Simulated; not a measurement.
**Run record: TiP**

TiP is taken in the coordinates of a database entry, unrelaxed (space group P6_3/mmc), 8 atoms in the cell. Forces or pressure are large there, so the entry is far from the computed equilibrium and may be faulty or of a sample under other conditions. Source: COD entry 9008969; the sample's temperature and pressure aren't taken into account, and it need not be the stable phase.

All numbers below come from an electronic-structure code, DFT, PBE, PAW, plane waves, scalar-relativistic.

Input:

```yaml
crystal:
  lattice:
    - [3.51300119, 0.0, 0.0]
    - [-1.7565006, 3.04234828, 0.0]
    - [0.0, 0.0, 11.75]
  atoms:
    - { symbol: Ti, position: [0.33333333, 0.66666667, 0.125], spin: 1.0 }
    - { symbol: Ti, position: [0.66666667, 0.33333333, 0.625], spin: 1.0 }
    - { symbol: Ti, position: [0.33333333, 0.66666667, 0.375], spin: -1.0 }
    - { symbol: Ti, position: [0.66666667, 0.33333333, 0.875], spin: -1.0 }
    - { symbol: P, position: [0.0, 0.0, 0.0] }
    - { symbol: P, position: [0.0, 0.0, 0.5] }
    - { symbol: P, position: [0.66666667, 0.33333333, 0.25] }
    - { symbol: P, position: [0.33333333, 0.66666667, 0.75] }
magnetization:
  spin_polarized: true
hamiltonian:
  xc: pbe
  pseudopotentials: { kind: paw }
basis:
  ecutwfc: 420
kpoints:
  mp_grid: { grid: [7, 7, 2] }
scf:
  occupations: { method: fermi_dirac, width: 0.1 }
  lower_state_search: "off"
output:
  forces: true
  stress: true
  write_density: true
  write_potential: true
  elf: true
  volumetric_format: npy
```

Launched as:
```sh
dft run input.yaml --threads 2 --pin off --max-ram 5120MiB --backend cpu --events-out ev --progress --plain --runs-dir out
```

Output (shortened):

```
Pseudopotentials: kind: paw
Pseudopotential: Ti, paw, valence charge 12, recommended cutoff 420 eV (normal), Ti.paw
Pseudopotential: P, paw, valence charge 5, recommended cutoff 420 eV (normal), P.paw
Functional definition: PBE
Crystal: 8 atoms, lattice volume = 125.581 Å³
Basis set: ecut = 420 eV, 2445 PW (Γ), exchange–correlation on 48×48×160 points (8 copies of the dense FFT grid, shifted against one another)
Bands: 44, of which v1, the nominal top of the filled ones, is band 34 counted from 1 (33 counted from 0)
Symmetry: 12 space group operations
Space group: P63mc (ITA 186), of the structure as read, at distance tolerance 5.0e-5 Å
Magnetic group: BNS 194.265 (UNI 1495), of the structure as read, at distance tolerance 5.0e-5 Å
k-points: 16 of 98
Non-local potential: Ti, projectors of the file, l = 0: 3, l = 1: 2, l = 2: 3, l = 3: 1
Non-local potential: P, projectors of the file, l = 0: 2, l = 1: 2, l = 2: 2
Initial density: superposition of atomic densities (chi_scale 0.1, normalization cell)
Starting moments: Σ|m| = 4 μB on 4 of 8 sites
Starting magnetic order: antiferromagnet; an inversion exchanges its spin sublattices: spin-degenerate at every k-point
Initial wavefunctions: pseudopotential atomic-orbital guess
Functional: x = pbe(κ = 0.804, μ = 0.2195149727645171), c = pbe(β = 0.06672455060314922)
SCF iter   1: F=—  HF=-13031.667173 eV  |F-HF|=—  |Δ(HF+E_count)|=         —  Δρ=4.73e-2 (↑4.73e-2 ↓4.73e-2)  dr2=6.13e0  dr2_m=1.53e0  M=-0.000 μB ∫|m|=1.401 μB  β_m=0.30  ethr=3.10e-3  ⟨swp⟩=6.2  Hψ=6020  notcnv=0
preconditioner: auto → Kerker (q_TF=auto, 2.463 Å⁻¹)  [metal: Δε(μ)=0.125 eV  Ē_g=6.704 eV  σ=0.100 eV  W_gap=0.30  n_scr=38 (ndim 8)  ℏωp=19.9 eV  f_vac=0.000  D(μ)=3.71/eV (n_scr^D=26)]
spin=Collinear: Kerker preconditioning applied to the charge; magnetization (m = ρ↑ − ρ↓) channel mixes plain (no charge-response kernel on spin).
SCF iter   2: F=—  HF=-13030.806183 eV  |F-HF|=—  |Δ(HF+E_count)|=   8.61e-1  Δρ=3.00e-2 (↑3.00e-2 ↓3.00e-2)  dr2=1.42e0  dr2_m=7.72e-1  M=0.000 μB ∫|m|=1.344 μB  β_m=0.30  ethr=3.10e-3  ⟨swp⟩=3.2  Hψ=2692  notcnv=0
SCF iter   3: F=—  HF=-13030.683915 eV  |F-HF|=—  |Δ(HF+E_count)|=   1.22e-1  Δρ=2.02e-2 (↑2.02e-2 ↓2.02e-2)  dr2=2.24e-1  dr2_m=4.08e-1  M=-0.000 μB ∫|m|=1.262 μB  β_m=0.30  ethr=2.08e-3  ⟨swp⟩=2.9  Hψ=2196  notcnv=0
SCF iter   4: F=—  HF=-13030.744410 eV  |F-HF|=—  |Δ(HF+E_count)|=   6.05e-2  Δρ=1.57e-2 (↑1.57e-2 ↓1.57e-2)  dr2=3.98e-2  dr2_m=2.72e-1  M=0.000 μB ∫|m|=1.057 μB  β_m=0.30  ethr=3.29e-4  ⟨swp⟩=2.1  Hψ=2932  notcnv=0
SCF iter   5: F=—  HF=-13030.774008 eV  |F-HF|=—  |Δ(HF+E_count)|=   2.96e-2  Δρ=1.21e-2 (↑1.21e-2 ↓1.21e-2)  dr2=4.27e-3  dr2_m=1.66e-1  M=0.000 μB ∫|m|=0.931 μB  β_m=0.30  ethr=5.85e-5  ⟨swp⟩=2.1  Hψ=2498  notcnv=0
SCF iter   6: F=—  HF=-13030.798666 eV  |F-HF|=—  |Δ(HF+E_count)|=   2.47e-2  Δρ=9.70e-3 (↑9.69e-3 ↓9.70e-3)  dr2=7.20e-4  dr2_m=1.08e-1  M=0.000 μB ∫|m|=0.803 μB  β_m=0.30  ethr=6.28e-6  ⟨swp⟩=2.1  Hψ=2750  notcnv=0
SCF iter   7: F=—  HF=-13030.815807 eV  |F-HF|=—  |Δ(HF+E_count)|=   1.71e-2  Δρ=7.83e-3 (↑7.83e-3 ↓7.83e-3)  dr2=1.32e-4  dr2_m=7.05e-2  M=-0.000 μB ∫|m|=0.696 μB  β_m=0.30  ethr=1.06e-6  ⟨swp⟩=2.1  Hψ=2284  notcnv=0
SCF iter   8: F=—  HF=-13030.827338 eV  |F-HF|=—  |Δ(HF+E_count)|=   1.15e-2  Δρ=6.38e-3 (↑6.38e-3 ↓6.38e-3)  dr2=9.41e-6  dr2_m=4.69e-2  M=0.000 μB ∫|m|=0.603 μB  β_m=0.30  ethr=1.95e-7  ⟨swp⟩=2.9  Hψ=2754  notcnv=0
Mixer restart at iter 8: flushing history
spin-set hold released at iteration 8 (site moments contracting): the magnetisation degrees of freedom join the quasi-Newton model from the next iteration; the mixer history was flushed
SCF iter   9: F=—  HF=-13030.835332 eV  |F-HF|=—  |Δ(HF+E_count)|=   7.99e-3  Δρ=5.23e-3 (↑5.23e-3 ↓5.23e-3)  dr2=8.02e-6  dr2_m=3.15e-2  M=0.000 μB ∫|m|=0.523 μB  β_m=0.48  ethr=1.38e-8  ⟨swp⟩=3.2  Hψ=3166  notcnv=0
SCF iter  10: F=—  HF=-13030.852692 eV  |F-HF|=—  |Δ(HF+E_count)|=   1.74e-2  Δρ=1.66e-3 (↑1.61e-3 ↓1.66e-3)  dr2=4.49e-5  dr2_m=3.06e-3  M=0.000 μB ∫|m|=0.224 μB  β_m=0.81  ethr=1.18e-8  ⟨swp⟩=4.9  Hψ=4410  notcnv=0
SCF iter  11: F=—  HF=-13030.855845 eV  |F-HF|=—  |Δ(HF+E_count)|=   3.15e-3  Δρ=3.78e-4 (↑3.78e-4 ↓2.32e-4)  dr2=1.78e-4  dr2_m=8.94e-5  M=-0.000 μB ∫|m|=0.060 μB  β_m=0.88  ethr=1.18e-8  ⟨swp⟩=4.2  Hψ=4020  notcnv=0
SCF iter  12: F=—  HF=-13030.856065 eV  |F-HF|=—  |Δ(HF+E_count)|=   2.20e-4  Δρ=3.55e-4 (↑1.40e-4 ↓3.55e-4)  dr2=5.30e-4  dr2_m=2.69e-5  M=0.000 μB ∫|m|=0.032 μB  β_m=0.75  ethr=1.18e-8  ⟨swp⟩=3.3  Hψ=3171  notcnv=0
SCF iter  13: F=—  HF=-13030.856093 eV  |F-HF|=—  |Δ(HF+E_count)|=   2.85e-5  Δρ=1.28e-4 (↑1.28e-4 ↓9.96e-5)  dr2=4.54e-5  dr2_m=6.89e-6  M=-0.000 μB ∫|m|=0.015 μB  β_m=0.60  ethr=1.18e-8  ⟨swp⟩=2.6  Hψ=2782  notcnv=0
SCF iter  14: F=—  HF=-13030.856097 eV  |F-HF|=—  |Δ(HF+E_count)|=   3.32e-6  Δρ=3.08e-5 (↑3.08e-5 ↓2.49e-5)  dr2=1.65e-6  dr2_m=6.05e-7  M=-0.000 μB ∫|m|=0.004 μB  β_m=0.80  ethr=1.18e-8  ⟨swp⟩=2.0  Hψ=2634  notcnv=0
iter 15 did not close the SCF: its close was put off for a magnetic moment that had not settled (scf_convergence_deferred on its scf_iter line)
SCF iter  15: F=-13030.856098 eV  HF=-13030.856098 eV  |F-HF|=1.99e-9  |Δ(HF+E_count)|=   1.52e-6  Δρ=4.94e-6 (↑4.94e-6 ↓4.36e-6)  dr2=3.56e-8  dr2_m=1.83e-8  M=-0.000 μB ∫|m|=0.001 μB  β_m=0.90  ethr=1.47e-10  ⟨swp⟩=10.3  Hψ=10387  notcnv=0
iter 16 did not close the SCF: its close was put off for a magnetic moment that had not settled (scf_convergence_deferred on its scf_iter line)
SCF iter  16: F=-13030.856098 eV  HF=-13030.856098 eV  |F-HF|=1.44e-10  |Δ(HF+E_count)|=   5.47e-8  Δρ=4.50e-7 (↑4.50e-7 ↓4.44e-7)  dr2=3.33e-10  dr2_m=1.72e-10  M=-0.000 μB ∫|m|=0.000 μB  β_m=0.95  ethr=5.23e-11  ⟨swp⟩=5.8  Hψ=8026  notcnv=0
SCF iter  17: F=-13030.856098 eV  HF=-13030.856098 eV  |F-HF|=1.27e-11  |Δ(HF+E_count)|=  4.60e-10  Δρ=5.55e-8 (↑5.55e-8 ↓5.11e-8)  dr2=2.48e-11  dr2_m=8.08e-13  M=-0.000 μB ∫|m|=0.000 μB  ethr=1.00e-12  ⟨swp⟩=4.2  Hψ=6856  notcnv=0
WARN: the starting moments were not kept: the SCF closed with an absolute magnetisation of 1.9e-6 μB, where they sum to 4 μB in size (4 sites). That is at most 0.1 of that sum. Measured as dr2_m measures the in/out step, that magnetisation stands 2.8e-13 eV from none, at or under the dr2_threshold of 1.0e-7 eV: it is no larger than a step whose dr2_m would equal this threshold. The system may hold no moment; this SCF shows only that its start led to no more than that. [...]
SCF 1 converged in 17 iterations: F = -13030.856098 eV  dr2 = 2.48e-11
  greatest PAW one-centre occupation: 0.999 electrons in one spin orbital (limit 2), on the Ti atom at site 3 (counted from 0), in its partial waves of l = 0
SCF converged after 17 iterations
Magnetization: -0.0000 μB (34.0000 up, 34.0000 down)
Absolute magnetization: 0.0000 μB (∫|ρ↑−ρ↓|, with the PAW one-centre terms)
Spin contamination: 0.0000 ħ² per cell (⟨S²⟩ above its minimum at these occupations)
Per-site moments (μB) at R_I (Å): [(2.1582e-7, 1.0329), (2.1582e-7, 1.0329), (-2.6619e-7, 1.0329), (-2.6619e-7, 1.0329), (7.3428e-9, 1.0329), (7.3428e-9, 1.0329), (6.6366e-9, 1.0329), (6.6366e-9, 1.0329)]
Free energy (F): -13030.856098 eV
Harris-Foulkes:  -13030.856098 eV  (|F-HF|=1.27e-11)
Internal energy: -13030.713073 eV  (E = F + TS)
E sigma→0 (E₀):  -13030.784585 eV
Entropy (-TS):   -0.143026 eV (-17.878 meV/atom)
Fermi energy:    12.449818 eV
--- Per-component energies (eV) ---
  E_band       = -588.999916
  E_kinetic    = 1380.429175
  E_local      = -3882.331674  (includes V_loc(G=0)·N_el)
  E_nonlocal   = 166.200741
  E_hartree    = 1600.043645
  E_xc         = -643.034995
  E_vxc        = -740.598171  (∫ρ·V_xc dr)
  E_paw        = -6467.521002  (= ΣΔE_a)
  E_vpaw       = -712.787761  (= ΣTr[D̂ρ^β])
  E_aug_tail   = 0.000456  (compensation charges beyond the density's cutoff)
  E_ewald      = -5184.499419
  E_smearing   = -0.143026  (= −TS)
  E_closure    = -0.000000  (closes the sum)
  Σ components = -13030.856098   (vs F -13030.856098, Δ=0.00e0)
--- Forces (eV/Å), atoms counted from 1 ---
  atom   1  Ti    -0.00000000     0.00000000    -1.33651901
  atom   2  Ti     0.00000000    -0.00000000    -1.33651901
  atom   3  Ti    -0.00000000     0.00000000     1.33651909
  atom   4  Ti     0.00000000    -0.00000000     1.33651909
  atom   5  P     -0.00000000     0.00000000    -0.00000065
  atom   6  P      0.00000000    -0.00000000    -0.00000065
  atom   7  P      0.00000000     0.00000000     0.00000070
  atom   8  P      0.00000000     0.00000000     0.00000070
  max |Σ_I F_I| component: 2.47e-7 eV/Å
--- Stress (GPa, compression-positive) ---
       -1.075990       0.000000       0.000000
        0.000000      -1.075990       0.000000
        0.000000      -0.000000       0.847682
  P = ⅓ Tr σ = -0.4348 GPa (-4.348 kbar)
--- Band table (eV; the first three rows and the last of 32) ---
  k-point 0 ↑: bands = ["-44.8253", "-44.8203", "-44.8064", "-44.8013", "-21.1769", "-21.1194", "-21.0944", "-21.0944", "-21.0881", "-21.0881", "-21.0748", "-21.0748", "-21.0686", "-21.0686", "-20.9997", "-20.9404", "-0.2462", "0.5916", "0.7464", "2.1378", "6.1225", "8.5821", "8.8482", "9.3633", "9.3633", "10.2077", "10.2077", "10.2405", "10.2405", "11.3197", "12.1199", "12.1199", "12.1825", "12.1825", "12.7661", "12.7661", "12.8226", "13.0071", "13.0071", "13.1039", "13.1395", "13.1395", "13.7736", "13.7736"]
  k-point 1 ↑: bands = ["-44.8232", "-44.8232", "-44.8035", "-44.8035", "-21.1528", "-21.1528", "-21.0917", "-21.0917", "-21.0917", "-21.0917", "-21.0712", "-21.0712", "-21.0712", "-21.0712", "-20.9654", "-20.9654", "-0.0074", "-0.0074", "1.5897", "1.5897", "6.9655", "6.9655", "9.5815", "9.5815", "9.5815", "9.5815", "10.4864", "10.4864", "11.2401", "11.2401", "11.2401", "11.2401", "12.3042", "12.3042", "12.3042", "12.3042", "12.9276", "12.9276", "13.4734", "13.4734", "13.4734", "13.4734", "14.4354", "14.4354"]
  k-point 2 ↑: bands = ["-44.8236", "-44.8190", "-44.8046", "-44.8001", "-21.1707", "-21.1244", "-21.1081", "-21.1057", "-21.0996", "-21.0927", "-21.0917", "-21.0868", "-21.0798", "-21.0719", "-20.9934", "-20.9403", "0.0425", "0.8125", "0.9657", "2.1708", "6.4566", "8.4506", "8.5926", "9.0564", "9.4270", "9.8136", "9.9585", "10.1809", "10.1949", "10.6445", "11.0143", "11.4366", "11.4929", "12.4197", "12.5190", "12.5614", "12.7893", "12.9185", "13.3594", "13.7079", "13.7290", "13.8680", "13.9317", "14.3322"]
  k-point 15 ↓: bands = ["-44.8139", "-44.8139", "-44.7952", "-44.7952", "-21.1733", "-21.1733", "-21.1543", "-21.1543", "-21.1445", "-21.1445", "-21.1266", "-21.1266", "-21.1127", "-21.1127", "-20.9536", "-20.9536", "2.1493", "2.1493", "2.3307", "2.3307", "7.2171", "7.2171", "7.6320", "7.6320", "8.2294", "8.2294", "8.8336", "8.8336", "9.2300", "9.2300", "9.5975", "9.5975", "12.6937", "12.6937", "12.9622", "12.9622", "13.6452", "13.6452", "13.9472", "13.9472", "14.1002", "14.1002", "14.3430", "14.3430"]
```

The log names the space group P63mc, not the crystal's P6_3/mmc, as the starting moments make like atoms unequal.

The program warns that the starting moments weren't kept.

The run took 42 s on 2 threads of Intel(R) Xeon(R) Processor @ 2.50GHz (Skylake/Cascade Lake), with other jobs on the host, peak memory 0.48 GiB.
